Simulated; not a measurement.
Input for the program (plane-wave DFT, PAW):

```yaml
crystal:
  lattice:
    - [-2.4370878269, 3.8867731219, 4.1672664578]
    - [2.4370878269, -3.8867731219, 4.1672664578]
    - [2.4370878269, 3.8867731219, -4.1672664578]
  atoms:
    - { symbol: Sr, position: [0.2925287745, 0.0425287745, 0.25] }
    - { symbol: Sr, position: [0.7074712255, 0.9574712255, 0.75] }
    - { symbol: Ag, position: [0.8896611839, 0.3365527574, 0.5531084265] }
    - { symbol: Ag, position: [0.2834443309, 0.3365527574, 0.9468915735] }
    - { symbol: Ag, position: [0.1103388161, 0.6634472426, 0.4468915735] }
    - { symbol: Ag, position: [0.7165556691, 0.6634472426, 0.0531084265] }
basis:
  ecutwfc: 420
kpoints:
  mp_grid: { grid: [10, 10, 10] }
  band_path:
    path:
      - [[0.0, 0.0, 0.0], [0.5, 0.5, -0.5], [0.3355027, 0.6644973, -0.3355027]]
      - [[-0.3355027, 0.3355027, 0.3355027], [0.0, 0.0, 0.0], [0.46747826, -0.46747826, 0.46747826]]
      - [[0.53252174, 0.46747826, -0.46747826], [0.5, 0.5, -0.5]]
      - [[0.0, 0.0, 0.0], [0.0, 0.5, 0.0], [0.25, 0.25, 0.25], [0.5, 0.0, 0.0], [0.0, 0.0, 0.0], [0.0, 0.0, 0.5], [0.25, 0.25, 0.25]]
    npoints: 14
hamiltonian:
  xc: pbe
scf:
  occupations: { method: gaussian, width: 0.1 }
  n_extra_bands: 15
output:
  forces: true
  stress: true
  eigenvalues: true
  populations: true
  dos: { projected: true, de: 0.02, nscf_kmesh: { grid: [15, 15, 15] } }
  bader: true
  write_density: true
  write_potential: true
  elf: true
  volumetric_format: npy
```

Command:
```bash
dft run input.yaml --threads 1 --pin off --max-ram 2560MiB --backend cpu --events-out ev --progress --plain --runs-dir out
```

Computed with an electronic-structure code, DFT PBE, scalar-relativistic, plane waves, PAW.

Part of what the program printed, abridged:

```
scf.n_extra_bands = 15 over 48 filled bands (N_el = 96.0): the run solves 63 bands
Pseudopotentials: kind: paw
Pseudopotential: Sr, paw, valence charge 10, recommended cutoff 420 eV (normal)
Pseudopotential: Ag, paw, valence charge 19, recommended cutoff 420 eV (normal)
Functional definition: PBE
Crystal: 6 atoms, lattice volume = 157.896 Å³
Basis set: ecut = 420 eV, 3077 PW (Γ), exchange–correlation on 90×90×90 points (8 copies of the dense FFT grid, shifted against one another)
Bands: 63, of which v1, the nominal top of the filled ones, is band 48 counted from 1 (47 counted from 0)
Symmetry: 8 space group operations
Space group: Imma (ITA 74), of the structure as read, at distance tolerance 5.4e-5 Å
k-points: 171 of 1000
Initial density: superposition of atomic densities (neutral atoms: chi_scale 0, normalization atom), corrected by the library's trained network
Initial wavefunctions: pseudopotential atomic-orbital guess
Functional: x = pbe(κ = 0.804, μ = 0.21951497), c = pbe(β = 0.06672455)
SCF iter   1: F=—  HF=-37452.529542 eV  |F-HF|=—  |Δ(HF+E_count)|=         —  Δρ=1.14e-3  dr2=1.78e-3  ethr=1.77e-3  ⟨swp⟩=7.9  Hψ=49093  notcnv=0  defer=370
SCF iter   2: F=—  HF=-37452.535428 eV  |F-HF|=—  |Δ(HF+E_count)|=   5.89e-3  Δρ=1.24e-3  dr2=4.23e-3  ethr=1.86e-6  ⟨swp⟩=3.0  Hψ=24301  notcnv=0  defer=463
SCF iter   3: F=—  HF=-37452.534996 eV  |F-HF|=—  |Δ(HF+E_count)|=   4.32e-4  Δρ=7.38e-4  dr2=1.81e-3  ethr=1.86e-6  ⟨swp⟩=2.0  Hψ=13218  notcnv=0  defer=463
SCF iter   4: F=—  HF=-37452.534689 eV  |F-HF|=—  |Δ(HF+E_count)|=   3.07e-4  Δρ=2.07e-4  dr2=1.20e-4  ethr=1.86e-6  ⟨swp⟩=2.0  Hψ=13356  notcnv=0  defer=463
SCF iter   5: F=—  HF=-37452.534676 eV  |F-HF|=—  |Δ(HF+E_count)|=   1.23e-5  Δρ=8.22e-5  dr2=1.54e-5  ethr=1.25e-7  ⟨swp⟩=2.0  Hψ=13548  notcnv=0  defer=463
SCF iter   6: F=—  HF=-37452.534508 eV  |F-HF|=—  |Δ(HF+E_count)|=   1.69e-4  Δρ=1.98e-5  dr2=7.33e-7  ethr=1.61e-8  ⟨swp⟩=2.0  Hψ=14423  notcnv=0  defer=463
SCF iter   7: F=—  HF=-37452.534508 eV  |F-HF|=—  |Δ(HF+E_count)|=   2.72e-7  Δρ=7.15e-6  dr2=1.86e-7  ethr=7.63e-10  ⟨swp⟩=2.0  Hψ=13718  notcnv=0  defer=463
SCF iter   8: F=-37452.534508 eV  HF=-37452.534508 eV  |F-HF|=5.87e-8  |Δ(HF+E_count)|=   8.00e-9  Δρ=4.43e-6  dr2=6.72e-8  ethr=1.04e-10  ⟨swp⟩=14.6  Hψ=79478  notcnv=0
SCF 1 converged in 8 iterations: F = -37452.534508 eV  dr2 = 6.72e-8
SCF converged after 8 iterations
Free energy (F): -37452.534508 eV
Harris-Foulkes:  -37452.534508 eV  (|F-HF|=5.87e-8)
Internal energy: -37452.522909 eV  (E = F + TS)
E sigma→0 (E₀):  -37452.528708 eV
Entropy (-TS):   -0.011599 eV (-1.933 meV/atom)
Fermi energy:    11.045188 eV
--- Per-component energies (eV) ---
  E_band       = -1564.504475
  E_kinetic    = 2598.750707
  E_local      = -14002.049530  (includes V_loc(G=0)·N_el)
  E_nonlocal   = 721.266871
  E_hartree    = 6053.878498
  E_xc         = -1085.410729
  E_vxc        = -1262.439595  (∫ρ·V_xc dr)
  E_paw        = -20996.564851  (= ΣΔE_a)
  E_vpaw       = -1727.757680  (= ΣTr[D̂ρ^β])
  E_aug_tail   = 0.001238  (compensation charges beyond the density's cutoff)
  E_ewald      = -10742.395113
  E_smearing   = -0.011599  (= −TS)
--- Forces (eV/Å), atoms counted from 1 ---
  atom   1  Sr     0.00000000     0.00000000     0.00482547
  atom   2  Sr     0.00000000     0.00000000    -0.00482547
  atom   3  Ag     0.00000000    -0.00042743    -0.00123469
  atom   4  Ag     0.00000000     0.00042743    -0.00123469
  atom   5  Ag     0.00000000     0.00042743     0.00123469
  atom   6  Ag     0.00000000    -0.00042743     0.00123469
--- Stress (GPa, compression-positive) ---
       -0.020560       0.000000       0.000000
        0.000000       0.014600       0.000000
        0.000000       0.000000       0.031232
  P = ⅓ Tr σ = 0.0084 GPa (0.084 kbar)
--- Band table (eV; the first three rows and the last of 171) ---
  k-point 0: bands = ["-81.0396", "-81.0349", "-81.0308", "-81.0285", "-44.5491", "-44.5465", "-44.5420", "-44.5189", "-44.5167", "-44.5163", "-44.5089", "-44.4793", "-44.4742", "-44.4683", "-44.4658", "-44.4580", "-24.7398", "-24.7203", "-6.8919", "-6.7946", "-6.7397", "-6.7320", "-6.7313", "-6.6754", "5.1824", "5.8528", "5.8812", "5.9524", "5.9613", "6.0423", "6.0833", "6.2641", "6.2861", "6.4682", "6.4979", "6.5279", "6.5925", "6.6248", "6.6599", "6.8788", "6.9378", "7.1293", "7.3639", "7.4071", "7.4549", "9.3192", "10.4613", "11.4691", "11.4725", "11.8376", "12.1056", "12.5079", "12.9248", "14.4777", "15.4121", "15.5600", "16.0084", "16.1048", "16.5785", "16.7697", "17.4593", "17.6057",  ...
  k-point 1: bands = ["-81.0394", "-81.0348", "-81.0311", "-81.0286", "-44.5493", "-44.5457", "-44.5423", "-44.5180", "-44.5173", "-44.5158", "-44.5080", "-44.4798", "-44.4751", "-44.4734", "-44.4618", "-44.4576", "-24.7392", "-24.7207", "-6.8868", "-6.7951", "-6.7474", "-6.7343", "-6.7269", "-6.6805", "5.2815", "5.8139", "5.8763", "5.9024", "6.0248", "6.0880", "6.0955", "6.2210", "6.2421", "6.4700", "6.4787", "6.5082", "6.6049", "6.6219", "6.7580", "6.8981", "6.9514", "7.1083", "7.3281", "7.4407", "7.4781", "9.2847", "10.1745", "11.5875", "11.6412", "11.7761", "12.0191", "12.4533", "12.9511", "14.5556", "15.3687", "15.4057", "15.8524", "16.1595", "16.4277", "16.9024", "17.3495", "17.4864",  ...
  k-point 2: bands = ["-81.0388", "-81.0343", "-81.0317", "-81.0291", "-44.5495", "-44.5432", "-44.5432", "-44.5197", "-44.5163", "-44.5125", "-44.5062", "-44.4814", "-44.4800", "-44.4774", "-44.4579", "-44.4567", "-24.7376", "-24.7219", "-6.8722", "-6.7968", "-6.7601", "-6.7398", "-6.7235", "-6.6945", "5.5366", "5.7394", "5.8568", "5.9478", "6.0684", "6.0951", "6.0971", "6.1171", "6.2879", "6.3563", "6.4625", "6.5231", "6.5682", "6.8176", "6.8355", "6.9528", "6.9580", "7.0854", "7.3088", "7.4012", "7.5860", "9.2299", "9.7038", "11.3274", "11.7360", "11.8684", "12.1122", "12.2866", "13.0225", "14.2932", "14.8025", "15.8637", "15.9564", "16.1725", "16.5461", "17.0069", "17.1086", "17.2360", " ...
  k-point 170: bands = ["-81.0385", "-81.0361", "-81.0320", "-81.0273", "-44.5509", "-44.5447", "-44.5390", "-44.5294", "-44.5229", "-44.5018", "-44.4976", "-44.4889", "-44.4758", "-44.4727", "-44.4698", "-44.4505", "-24.7338", "-24.7257", "-6.9140", "-6.8235", "-6.7635", "-6.7140", "-6.7051", "-6.6642", "5.6943", "5.8343", "5.8761", "5.8941", "5.9788", "6.0867", "6.1987", "6.2648", "6.2715", "6.3629", "6.5073", "6.5773", "6.5830", "6.7866", "6.8461", "6.9146", "7.0558", "7.2702", "7.3503", "7.4336", "8.0391", "8.0422", "8.5655", "9.3940", "12.2400", "12.6596", "14.0911", "14.1727", "14.3019", "14.4537", "14.7615", "14.9107", "15.4658", "15.4747", "16.0575", "16.2778", "16.3150", "16.7093",  ...
--- Löwdin populations: 6 sites ---
  site symbol q [e]
     0     Sr      8.9265
     1     Sr      8.9265
     2     Ag     19.2941
     3     Ag     19.2941
     4     Ag     19.2941
     5     Ag     19.2941
  spilling = 0.010112 (of n_electrons = 96.000000)
--- Bader charges: 6 sites ---
  site symbol charge [e]  shift [e]
     0     Sr      1.3183     0.0000
     1     Sr      1.3183     0.0000
     2     Ag     -0.6592     0.0000
     3     Ag     -0.6592     0.0000
     4     Ag     -0.6592     0.0000
     5     Ag     -0.6591     0.0000
  estimated error of the sums over rays = 4.1e-4 e
```

The run converged.

Time and hardware: the PBE single point behind this (6 atoms in its input) needed 11 min of wall time on one thread (processor not recorded). The program was a development build.
